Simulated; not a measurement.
CrAgS2:

```
Ag Cr S
1.0
     1.74870    1.00961    6.82700
    -1.74870    1.00961    6.82700
     0.00000   -2.01922    6.82700
Ag Cr S
1 1 2
Cartesian
  0.0000 0.0000 17.2860
  0.0000 0.0000 0.0000
  0.0000 0.0000 5.4459
  0.0000 0.0000 14.9245
```

```yaml
Program: an electronic-structure code
Task: relaxation of cell and atoms
Functional: PBE
Potentials_or_basis: built-in PAW
Cutoff: "420 eV (not typed: the program's choice for these potentials)"
k_mesh: 9 × 9 × 9
Occupations: fermi-dirac, width 0.05 eV
Spin: collinear spin, ferromagnetic start
Starting_moments: "[0.0, 3.0, 0.0, 0.0] μB"
```

At the start: volume 18.08 Å³/atom.

How do energy, volume and symmetry change on relaxing?

It ends after 6 steps and the volume is 18.45 Å³/atom (+2.1 %); space group R3m (No. 160, to 0.05 Å); moment 3.00 μB per cell.

Step by step:
| step | energy change (eV) | largest force (eV/Å) | volume (Å³) |
| --- | --- | --- | --- |
| 1 | 0.0000 | 0.5424 | 72.32 |
| 2 | -0.0223 | 0.1757 | 73.87 |
| 3 | -0.0255 | 0.0557 | 73.77 |
| 4 | -0.0258 | 0.0134 | 73.80 |
| 5 | -0.0258 | 0.0032 | 73.81 |
| 6 | -0.0262 | 0.0032 | 73.81 |

Final structure:
```xyz
4
Lattice="1.7717 1.0229 6.7884 -1.7717 1.0229 6.7884 0.0000 -2.0457 6.7884" Properties=species:S:1:pos:R:3 pbc="T T T"
Ag    0.0000    0.0000   17.2252
Cr    0.0000    0.0000   -0.0159
S     0.0000    0.0000    5.4362
S     0.0000    0.0000   14.7977
```

Caveat: the plane-wave basis is chosen anew once the cell has moved, so the energies of steps on either side of that aren't comparable; a cell with one magnetic atom can't hold antiferromagnetic order, which such compounds often take.

Run time: the PBE cell relaxation behind this (4 atoms in its input) took 94 s (wall time) on 2 threads of Arm Neoverse V2, with a peak memory of 0.55 GiB. Launch command: `dft run input.yaml --threads 2 --pin off --max-ram 5120MiB --backend cpu --events-out ev --progress --plain --runs-dir out`. The host was shared with other jobs. The program was a development build.
